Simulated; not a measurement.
**AgI: what symmetry allows forces and stress to be**

```
CELL_PARAMETERS angstrom
4.86192 0.00000 0.00000
0.00000 4.58796 -0.00984
0.00000 -0.01462 6.83553
ATOMIC_POSITIONS crystal
Ag 0.00000 0.00644 0.00073
Ag 0.50000 0.49540 0.99891
I 0.00000 0.49844 0.71599
I 0.50000 0.99972 0.28437
```

These are results of DFT PBE, scalar-relativistic, plane waves, PAW, not measurements.

Settings: cutoff 420 eV, Γ-centred mesh 6×6×4 on the computed 4-atom cell, Gaussian smearing of 0.02 eV; no spin polarisation.

This distorted cell has space group Pm, with 2 operations.

Task: Without a calculation: in which directions can each atom feel a force?

Result: A force must be left unchanged by every operation that keeps its atom in place, so it lies in the space that those operations leave fixed. Atoms that the group maps onto each other feel forces of one size.
```csv
atom,site symmetry,operations at the site,equivalent to atom,allowed force (Cartesian)
Ag1,m,2,1,"in the plane normal to (1.00, 0.00, 0.00)"
Ag2,m,2,2,"in the plane normal to (1.00, 0.00, 0.00)"
I3,m,2,3,"in the plane normal to (1.00, 0.00, 0.00)"
I4,m,2,4,"in the plane normal to (1.00, 0.00, 0.00)"
```

That leaves 8 independent force components of 12, tied by 2 conditions that the forces sum to zero, so 6 remain. A relaxation in this cell that keeps the symmetry moves the atoms in these directions alone.

Task: And the stress tensor?

Result: It must be invariant under the point group, which leaves 4 independent components: xz, xy vanish.

Task: Do the computed values obey this?

Result: Yes. Forces (eV/Å):
```
Ag1  0.000 -0.007  0.004
Ag2  0.000  0.002  0.005
I3   0.000  0.013  0.817
I4   0.000 -0.008 -0.826
```

Stress (GPa, compression positive, xx yy zz yz xz xy): -3.18 -2.02 -3.08 -0.02 0.00 0.00. The program imposes the same operations on density, forces and stress, so this confirms the analysis and is no independent test of the calculation.

 The cell holds layers, and where no dispersion correction was added their binding is poorly described.

This form isn't the usual stable structure of the compound.

Cost: the PBE single point behind this (4 atoms in its input) took 28 s of wall time on one thread (processor not recorded). The program was a development build.
